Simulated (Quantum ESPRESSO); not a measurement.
Here is a Quantum ESPRESSO 7.5 calculation.

File pw.in:

```
&CONTROL
  calculation = 'scf'
  prefix = 'pwscf'
  outdir = './tmp'
  pseudo_dir = './pseudo'
  tprnfor = .true.
  tstress = .true.
  disk_io = 'nowf'
/
&SYSTEM
  ibrav = 0
  nat = 2
  ntyp = 2
  ecutwfc = 56
  ecutrho = 448
  nbnd = 19
  occupations = 'smearing'
  smearing = 'fd'
  degauss = 0.00367493
/
&ELECTRONS
  conv_thr = 4d-10
  electron_maxstep = 120
  mixing_beta = 0.5
/
ATOMIC_SPECIES
Ta   180.9479 ta_pbesol_v1.uspp.F.UPF
Ti    47.8670 ti_pbesol_v1.4.uspp.F.UPF
CELL_PARAMETERS angstrom
   1.6328756750   -2.2974926500    0.0000000000
   1.6328756750    2.2974926500    0.0000000000
   0.0000000000    0.0000000000    4.6841286900
ATOMIC_POSITIONS crystal
Ta     0.0138400000   -0.0005490000   -0.0003490000
Ti     0.5049970000    0.5029690000    0.5008440000
K_POINTS automatic
10 10 6 0 0 0
```

Potentials or basis: GBRV 1.5 PBEsol.

Launch:

```sh
$ OMP_NUM_THREADS=1 mpirun -n 2 pw.x -nk 2 -in pw.in > pw.out
```

Question: What does it give for the band gap on the k mesh?

Answer: None (metal or under the smearing width).

Question: What does it give for the largest force?

Answer: 0.034 eV/Å.

Stress tensor (GPa, compression positive):
```
-4.54  0.01 -0.01
 0.01 -3.29  0.00
-0.01  0.00 -5.38
```

Spin-orbit coupling is left out, which matters for the levels of Ta.

The PBEsol single point behind this (2 atoms in its input) took 39 s of wall time on 2 MPI ranks of AMD EPYC 9R45 (Zen 5). The host was shared with other jobs.
